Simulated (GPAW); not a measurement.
# SiO2 (P6_422) in GPAW: single point with PBE

Aim: the single point of SiO2 with PBE.

Program: GPAW 26.7.0. These are calculated values, not measurements. Logs are shortened: lines on timing, memory, paths and dates and some standing lists are left out, and cuts for length are marked. The log counts tension as positive stress, the text compression.

**1. The crystal as given**

Symmetry: P6_422, No. 181, hexagonal system. The conventional cell has a = 5.061 Å, b = 5.061 Å, c = 5.541 Å, α = 90.00°, β = 90.00°, γ = 120.00°. Si (site symmetry 222) has 4 O at 1.61 Å as nearest neighbours. O (site symmetry 2) is surrounded by 2 Si at 1.61 Å.

The cell comes from a database or a generator and needn't be the stable form of this composition.

**2. Single point, PBE**

run.py

```python
from ase.dft.bandgap import bandgap
from ase.io import read, write
from ase.units import GPa
from gpaw import GPAW, PW

atoms = read('SiO2.xyz')

calc = GPAW(mode=PW(550),
            xc='PBE',
            kpts={'size': (5, 5, 4), 'gamma': True},
            occupations={'name': 'fermi-dirac', 'width': 0.05},
            nbands=43,
            maxiter=120,
            txt='gpaw.txt')
atoms.calc = calc
energy = atoms.get_potential_energy()
forces = atoms.get_forces()
stress = atoms.get_stress()
calc.write('gs.gpw')
write('result.traj', atoms)
print(f'Energy: {energy:.6f} eV')
print('Forces (eV/A):')
print(forces.round(4))
print('Stress (GPa):', (stress / GPa).round(3))
print('Fermi level:', round(calc.get_fermi_level(), 4), 'eV')
print(f'Gap: {bandgap(calc)[0]:.4f} eV, direct: {bandgap(calc, direct=True)[0]:.4f} eV')
```

SiO2.xyz

```xyz
9
Lattice="5.0605222284 0.0000000000 0.0000000000 -2.5302611142 4.3825408062 0.0000000000 0.0000000000 0.0000000000 5.5413533100" Properties=species:S:1:pos:R:3 pbc="T T T"
Si     2.5302611142      0.0000000000      0.0000000000
Si     1.2651305571      2.1912704031      3.6942355402
Si    -1.2651305571      2.1912704031      1.8471177698
O     -0.9467829464      3.4683192598      0.9235588852
O      0.0000000000      1.8284430928      2.7706766550
O      1.5834781678      0.9142215464      4.6177944248
O      3.4770440606      0.9142215464      0.9235588852
O      2.5302611142      2.5540977134      2.7706766550
O      0.9467829464      3.4683192598      4.6177944248
```

Potentials or basis: GPAW PAW data sets (gpaw-data 1.2.1), pw.

Started as:

```
$ OMP_NUM_THREADS=1 python run.py
```

gpaw.txt:

```text
__  _  _
 | _ |_)|_||  |
 |__||  | ||/\| - 26.7.0

Input parameters:
  mode=PW(ecut=550.0),
  kpts=MonkhorstPack(size=(5, 5, 4), gamma=True),
  maxiter=120,
  nbands=43,
  occupations=Occupations(name='fermi-dirac', width=0.05),
  xc=XC(name='PBE')

Diagonalizing LCAO Hamiltonian
Converting LCAO to pw mode

               O

               Oi
           O      O
         Si
          O
                   O

                Si

Atoms  # Å, Bohr magnetons
|   | symbol |         x |        y |        z |    initial magnetic moments |
|---|--------|-----------|----------|----------|-----------------------------|
| 0 |     Si |  2.530261 | 0.000000 | 0.000000 | ( 0.0000,  0.0000,  0.0000) |
| 1 |     Si |  1.265131 | 2.191270 | 3.694236 | ( 0.0000,  0.0000,  0.0000) |
| 2 |     Si | -1.265131 | 2.191270 | 1.847118 | ( 0.0000,  0.0000,  0.0000) |
| 3 |      O | -0.946783 | 3.468319 | 0.923559 | ( 0.0000,  0.0000,  0.0000) |
| 4 |      O |  0.000000 | 1.828443 | 2.770677 | ( 0.0000,  0.0000,  0.0000) |
| 5 |      O |  1.583478 | 0.914222 | 4.617794 | ( 0.0000,  0.0000,  0.0000) |
| 6 |      O |  3.477044 | 0.914222 | 0.923559 | ( 0.0000,  0.0000,  0.0000) |
| 7 |      O |  2.530261 | 2.554098 | 2.770677 | ( 0.0000,  0.0000,  0.0000) |
| 8 |      O |  0.946783 | 3.468319 | 4.617794 | ( 0.0000,  0.0000,  0.0000) |

Unit cell  # Å
| periodic |         x |        y |        z |  lengths |     angles |
|----------|-----------|----------|----------|----------|------------|
|      yes |  5.060522 | 0.000000 | 0.000000 | 5.060522 |  90.000000 |
|      yes | -2.530261 | 4.382541 | 0.000000 | 5.060522 |  90.000000 |
|      yes |  0.000000 | 0.000000 | 5.541353 | 5.541353 | 120.000000 |

Number of symmetries: 4
Symmetry operations  # r_c * U_cc + t_c -> r_c
|   | kind |            matrix            |
|---|------|------------------------------|
| 0 |  E   |  1, 0, 0,  0, 1, 0,  0, 0, 1 |
| 1 |  C2  |  1, 0, 0, -1,-1, 0,  0, 0,-1 |
| 2 |  C2  | -1, 0, 0,  1, 1, 0,  0, 0,-1 |
| 3 |  C2  | -1, 0, 0,  0,-1, 0,  0, 0, 1 |

BZ-sampling:
  Number of BZ points: 100
  Number of IBZ points: 27

  Monkhorst-Pack size: [5, 5, 4]
  Monkhorst-Pack shift: [0.0, 0.0, 0.125]

K-points  # in reciprocal-cell coordinates
|     |                                coordinates |     weight |
|-----|--------------------------------------------|------------|
|   0 | (  0.00000000,   0.00000000,   0.00000000) | 0.01000000 |
|   1 | (  0.00000000,   0.00000000,   0.25000000) | 0.02000000 |
|   2 | (  0.00000000,   0.00000000,   0.50000000) | 0.01000000 |
|   3 | (  0.00000000,   0.20000000,   0.00000000) | 0.02000000 |
|   4 | (  0.00000000,   0.20000000,   0.25000000) | 0.04000000 |
|   5 | (  0.00000000,   0.20000000,   0.50000000) | 0.02000000 |
|   6 | (  0.00000000,   0.40000000,   0.00000000) | 0.02000000 |
|   7 | (  0.00000000,   0.40000000,   0.25000000) | 0.04000000 |
|   8 | (  0.00000000,   0.40000000,   0.50000000) | 0.02000000 |
|   9 | (  0.20000000,   0.00000000,   0.00000000) | 0.04000000 |
| ... |                                            |            |
|  26 | (  0.40000000,   0.40000000,   0.50000000) | 0.04000000 |

Plane wave coefficients: 3633
Cutoff: 550.0 eV

Spin-components: 1 (collinear spins)
Bands:           43
Projectors:      45
Spin-degeneracy: 2
Datatype:        complex128

Parallelization:
  kpt:    1
  domain: 1
  band:   1

Density:
  Valence electrons: 48.0
  Components: 1
  Grid points: [28 28 30]
  Charge: 0.0  # |e|

Potential:
  Grid points: [28 28 30]

species:
  Si:
    name:    Silicon
    Z:       14.0
    valence: 4
    core:    10
    charge:  0.0  # [|e|]
    compensation charges:
      type: gauss
      rc: 0.33  # [Å]
      lmax: 2
    cutoffs:
      filter: 1.86  # [Å]
      core: 2.06  # [Å]
    projectors
    | kind |    occ | energy [eV] | rcut [Å] |
    |------|--------|-------------|----------|
    |   3s |  2.000 |     -10.812 |    1.058 |
    |   3p |  2.000 |      -4.081 |    1.058 |
    |    s |        |      16.399 |    1.058 |
    |    p |        |      23.130 |    1.058 |
    |    d |        |       0.000 |    1.058 |

    Using partial waves for Si as LCAO basis

  O:
    name:    Oxygen
    Z:       8.0
    valence: 6
    core:    2
    charge:  0.0  # [|e|]
    compensation charges:
      type: gauss
      rc: 0.21  # [Å]
      lmax: 2
    cutoffs:
      filter: 1.17  # [Å]
      core: 0.83  # [Å]
    projectors
    | kind |    occ | energy [eV] | rcut [Å] |
    |------|--------|-------------|----------|
    |   2s |  2.000 |     -23.961 |    0.688 |
    |   2p |  4.000 |      -9.029 |    0.598 |
    |    s |        |       3.251 |    0.688 |
    |    p |        |      18.182 |    0.598 |
    |    d |        |       0.000 |    0.619 |

    Using partial waves for O as LCAO basis

Reference energy: -35904.146557  # eV

eigensolver:
  PPCG
  Converge bands: occupied
  niter=2

density mixing:
  MSR1-Mixer
  Pratt-step length: 0.05
  Maximum mixing coefficient: 0.75
  Old densities: 10
  SVD Regularization: 0.005
  Good broyden scale: 1.0
  Trust region scale: 1.0
  Backstep threshold: 4.0
  History deletion threshold: 6.0
  Fourier metric: weight=20.0, sigma=0.015

occupation numbers:
  Fermi-Dirac:
    width: 0.0500  # eV

poisson solver:
  ecut: 4400.0  # eV

xc functional:
  name: PBE with 2 nearest neighbor stencil

convergence criteria:
- Maximum [total energy] change in last 3 cyles: 0.0005 eV / valence electron
- Maximum integral of absolute [dens]ity change: 0.0001 electrons / valence electron
- Maximum integral of absolute [eigenst]ate change: 4e-08 eV^2 / valence electron
maximum number of iterations: 120

SCF iterations
|iter     | |      energy | eigst |  dens |
|---------|-|-------------|-------|-------|
|iter:   1| |  -78.473280 | +0.45 |       |
|iter:   2| |  -76.633265 | -1.50 | -0.69 |
|iter:   3| |  -70.194931 | -0.84 | -0.73 |
|iter:   4| |  -70.306500 | -2.76 | -1.37 |
|iter:   5| |  -70.353685 | -3.36 | -1.68 |
|iter:   6| |  -70.354129 | -4.98 | -2.78 |
|iter:   7| |  -70.354173c| -6.28 | -3.27 |
|iter:   8| |  -70.354174c| -7.09 | -3.92 |
|iter:   9| |  -70.354174c| -8.05c| -4.34c|

Converged in 9 steps
Energy contributions relative to reference atoms: (reference = -35904.146557)

Energy contributions:
  Kinetic:          82.681168
  Coulomb:         -74.212867
  Zero:              0.439903
  External:          0.000000
  Xc:              -79.262378
  Entropy:          -0.000000
  Spinorbit:         0.000000
  ----------------------------
  Free energy:     -70.354174
  Extrapolated:    -70.354174

dipole moment: (-5.387047, -9.330783, -11.797988)  # |e|*Ang

Fermi level: 1.905
Eigenvalues  # (at kpt = [0.000, 0.000, 0.000])
| band index |      eig [eV] | occ [0-2] |
|------------|---------------|-----------|
|          0 |       -18.627 |     2.000 |
|        ... |               |           |
|         16 |        -0.928 |     2.000 |
|         17 |        -0.919 |     2.000 |
|         18 |        -0.918 |     2.000 |
|         19 |        -0.193 |     2.000 |
|         20 |        -0.193 |     2.000 |
|         21 |         0.342 |     2.000 |
|         22 |         0.342 |     2.000 |
|         23 |         0.619 |     2.000 |
|         24 |         6.540 |     0.000 |
|         25 |         9.782 |     0.000 |
|         26 |         9.782 |     0.000 |
|         27 |        10.021 |     0.000 |
|         28 |        10.021 |     0.000 |
|         29 |        10.944 |     0.000 |
|         30 |        11.918 |     0.000 |
|         31 |        12.963 |     0.000 |
|        ... |               |           |
|         42 |        16.553 |     0.000 |

Gap: 5.737 eV
Transition (v -> c):
  (s=0, k=2, n=23, [0.00, 0.00, 0.50]) -> (s=0, k=0, n=24, [0.00, 0.00, 0.00])
Direct/indirect transitions are different
Direct gap: 5.921 eV
Transition at: (s=0, k=0, n=23, [0.00, 0.00, 0.00])

Forces  # eV/Ang
|        x |        y |        z |
|----------|----------|----------|
|  0.00000 |  0.00000 |  0.00000 |  # Si   0
|  0.00000 | -0.00000 | -0.00025 |  # Si   1
|  0.00000 |  0.00000 |  0.00025 |  # Si   2
| -0.38088 |  0.21873 |  0.00056 |  # O    3
| -0.00000 | -0.43989 |  0.00000 |  # O    4
| -0.38088 | -0.21873 | -0.00056 |  # O    5
|  0.38088 | -0.21873 |  0.00056 |  # O    6
|  0.00000 |  0.43989 |  0.00000 |  # O    7
|  0.38088 |  0.21873 | -0.00056 |  # O    8

Stress tensor  # eV/Ang^3
|        x |        y |        z |
|----------|----------|----------|
| 0.004312 | 0.000000 | 0.000000 |
| 0.000000 | 0.004481 | 0.000000 |
| 0.000000 | 0.000000 | 0.004656 |

# Writing to gs.gpw (mode='')
```

Run time: 87 s. Hardware: 1 thread of Arm Neoverse V1, shared host; peak memory 0.26 GiB.

The run converged, but some of its settings lie outside the range that counts as converged, so its numbers aren't taken as properties of the crystal.

What came out:

```yaml
Free_energy: -70.3542 eV
Pressure: -0.7 GPa
Largest_force: 0.440 eV/Å
Band_gap_on_the_k_mesh: 5.74 eV, indirect (least direct gap 5.92 eV)
```

Caveat: the cutoff is short for stress and forces, so pressures can be off by a GPa or more; an odd mesh through Γ misses points on the zone boundary, where band edges often lie.
